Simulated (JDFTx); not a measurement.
The system is SnAs.

```
Sn As
1.0
     0.00000    2.84050    2.84050
     2.84050    0.00000    2.84050
     2.84050    2.84050    0.00000
Sn As
1 1
Direct
  0.01115 0.00113 0.99703
  0.50723 0.49538 0.49176
```

The cell isn't the ideal one: atoms moved at random, drawn with an rms of 0.05 Å.

A run of JDFTx 1.7.0 (patched build) on this cell left the log below. Logs are shortened: lines on timing, memory, paths and dates and some standing lists are left out, and cuts for length are marked.

```text
*************** JDFTx 1.7.0 (patched build) ***************

Input parsed successfully to the following command list (including defaults):
[... the input with its defaults ...]

---------- Setting up symmetries ----------

Found 48 point-group symmetries of the bravais lattice
Found 1 space-group symmetries with basis
Applied RMS atom displacement 0 bohrs to make symmetries exact.

---------- Initializing the Grid ----------
R =
[            0      5.36777      5.36777  ]
[      5.36777            0      5.36777  ]
[      5.36777      5.36777            0  ]
unit cell volume = 309.322
G =
[   -0.58527    0.58527    0.58527  ]
[    0.58527   -0.58527    0.58527  ]
[    0.58527    0.58527   -0.58527  ]
Minimum fftbox size, Smin = [  48  48  48  ]
Chosen fftbox size, S = [  48  48  48  ]

---------- Exchange Correlation functional ----------
Initalized PBE GGA exchange.
Initalized PBE GGA correlation.

---------- Setting up pseudopotentials ----------
Width of ionic core gaussian charges (only for fluid interactions / plotting) set to 0

Reading pseudopotential file 'pseudo/Sn.upf':
  'Sn' pseudopotential, 'PBE' functional
  Generated using ONCVPSP code by D. R. Hamann
  14 valence electrons, 3 orbitals, 6 projectors, 1001 radial grid points, with lMax = 2
    4D    l: 2   occupation: 10.0   eigenvalue: -0.949566
    5S    l: 0   occupation:  2.0   eigenvalue: -0.387678
    5P    l: 1   occupation:  2.0   eigenvalue: -0.135764
  Core radius for overlap checks: 2.33 bohrs.

Reading pseudopotential file 'pseudo/As.upf':
  'As' pseudopotential, 'PBE' functional
  Generated using ONCVPSP code by D. R. Hamann
  15 valence electrons, 3 orbitals, 6 projectors, 1001 radial grid points, with lMax = 2
    3D    l: 2   occupation: 10.0   eigenvalue: -1.493697
    4S    l: 0   occupation:  2.0   eigenvalue: -0.532653
    4P    l: 1   occupation:  3.0   eigenvalue: -0.190913
  Core radius for overlap checks: 1.74 bohrs.

Initialized 2 species with 2 total atoms.

[... 31 lines left out ...]
	FillingsUpdate:  mu: +0.445219703  nElectrons: 29.000000
LCAOMinimize: Iter:   4  F: -163.6229566576834884  |grad|_K:  9.627e-08  alpha:  6.612e-01  linmin:  4.594e-05  cgtest: -5.097e-03
LCAOMinimize: Converged (|Delta F|<1.000000e-06 for 2 iters).

-------- Electronic minimization -----------
Will mix electronic density at each iteration.
	FillingsUpdate:  mu: +0.445219703  nElectrons: 29.000000
	FillingsUpdate:  mu: +0.430474145  nElectrons: 29.000000
SCF: Cycle:  0   F: -163.665002170683749   dF: -4.205e-02   |Residual|: 2.775e-02   |deigs|: 1.700e-01
	FillingsUpdate:  mu: +0.429883170  nElectrons: 29.000000
SCF: Cycle:  1   F: -163.666052462339564   dF: -1.050e-03   |Residual|: 1.413e-02   |deigs|: 7.857e-03
	FillingsUpdate:  mu: +0.429767004  nElectrons: 29.000000
SCF: Cycle:  2   F: -163.666128648209849   dF: -7.619e-05   |Residual|: 4.408e-03   |deigs|: 3.248e-03
	FillingsUpdate:  mu: +0.429914746  nElectrons: 29.000000
SCF: Cycle:  3   F: -163.666135086321134   dF: -6.438e-06   |Residual|: 9.601e-04   |deigs|: 5.742e-04
	FillingsUpdate:  mu: +0.429977803  nElectrons: 29.000000
SCF: Cycle:  4   F: -163.666135822183492   dF: -7.359e-07   |Residual|: 2.750e-04   |deigs|: 1.469e-04
	FillingsUpdate:  mu: +0.430005962  nElectrons: 29.000000
SCF: Cycle:  5   F: -163.666136153122409   dF: -3.309e-07   |Residual|: 1.060e-04   |deigs|: 1.338e-04
	FillingsUpdate:  mu: +0.430019427  nElectrons: 29.000000
SCF: Cycle:  6   F: -163.666136195527486   dF: -4.241e-08   |Residual|: 3.709e-05   |deigs|: 5.691e-05
	FillingsUpdate:  mu: +0.430020621  nElectrons: 29.000000
SCF: Cycle:  7   F: -163.666136217600723   dF: -2.207e-08   |Residual|: 6.743e-06   |deigs|: 7.030e-05
	FillingsUpdate:  mu: +0.430020473  nElectrons: 29.000000
SCF: Cycle:  8   F: -163.666136221483697   dF: -3.883e-09   |Residual|: 2.770e-06   |deigs|: 3.791e-05
	FillingsUpdate:  mu: +0.430020577  nElectrons: 29.000000
SCF: Cycle:  9   F: -163.666136223606856   dF: -2.123e-09   |Residual|: 1.092e-06   |deigs|: 6.827e-05
SCF: Converged (|Delta E|<1.000000e-08 for 2 iters).

Setting wave functions to eigenvectors of Hamiltonian
Converging empty states (this may take a while): |deigs|: 2.564e-04

# Stress tensor in Cartesian coordinates [Eh/a0^3]:
[ -0.000172672 -5.34391e-07 -5.56379e-07  ]
[ -5.34391e-07 -0.000171266 -5.01573e-07  ]
[ -5.56379e-07 -5.01573e-07  -0.00017158  ]

# Ionic positions in lattice coordinates:
ion Sn   0.011152000000000   0.001135000000000  -0.002971000000000 1
ion As   0.507229000000000   0.495384000000000   0.491762000000000 1

# Forces in Cartesian coordinates:
force Sn  -0.001199782534127  -0.001008646204792  -0.001054368816851 1
force As   0.001209359989567   0.001005535649767   0.001061873092552 1

# Energy components:
   Eewald =     -111.2032006090828560
       EH =       46.2207450582611585
     Eloc =     -122.6578265922745317
      Enl =      -74.6832871891610495
      Exc =      -45.8415253314232558
 Exc_core =       21.2099193855277761
       KE =      123.2893887733177820
-------------------------------------
     Etot =     -163.6657865048349549
       TS =        0.0003497187719061
-------------------------------------
        F =     -163.6661362236068555

IonicMinimize: Iter:   0  F: -163.666136223606856  |grad|_K:  1.093e-03
IonicMinimize: None of the convergence criteria satisfied after 0 iterations.

#--- Lowdin population analysis ---
# oxidation-state Sn +0.307
# oxidation-state As -0.253

Dumping 'run.eigStats' ...
	eMin: -0.875041 at state 33 ( [ +0.000000 +0.500000 +0.500000 ] spin 0 )
	HOMO: +0.430018 at state 188 ( [ +0.375000 +0.375000 +0.250000 ] spin 0 )
	mu  : +0.430021
	LUMO: +0.430043 at state 125 ( [ +0.250000 +0.375000 +0.375000 ] spin 0 )
	eMax: +0.948407 at state 33 ( [ +0.000000 +0.500000 +0.500000 ] spin 0 )
	HOMO-LUMO gap: +0.000026
	Optical gap  : +0.037744 at state 43 ( [ +0.125000 +0.125000 +0.125000 ] spin 0 )
Done!
```

**Question.** Write the input and the command behind it.

**Answer.** Single point with PBE, no spin polarisation. The files as run (others can give the same):

SnAs.in
```
lattice \
    0.0000000000     5.3677670570     5.3677670570 \
    5.3677670570     0.0000000000     5.3677670570 \
    5.3677670570     5.3677670570     0.0000000000
coords-type Lattice
ion Sn     0.0111520000     0.0011350000    -0.0029710000 1
ion As     0.5072290000     0.4953840000     0.4917620000 1

ion-species pseudo/Sn.upf
ion-species pseudo/As.upf
elec-cutoff 42
elec-ex-corr gga-PBE
kpoint-folding 8 8 8
elec-smearing Fermi 0.0018374661
elec-n-bands 21
electronic-SCF nIterations 100 energyDiffThreshold 1e-08
electronic-minimize nIterations 30 energyDiffThreshold 1e-7
converge-empty-states yes
forces-output-coords Cartesian

dump-name run.$VAR
dump End Ecomponents EigStats BandEigs Kpoints Forces Stress
```

Potentials or basis: PseudoDojo-SR-PBE-0.5-standard.
The run is started by
```sh
$ jdftx -c 1 -i SnAs.in -o SnAs.out
```

Run time: the PBE single point behind this (2 atoms in its input) needed 19 min of wall time on one thread of Arm Neoverse V1. The host was shared, so the time is rough.
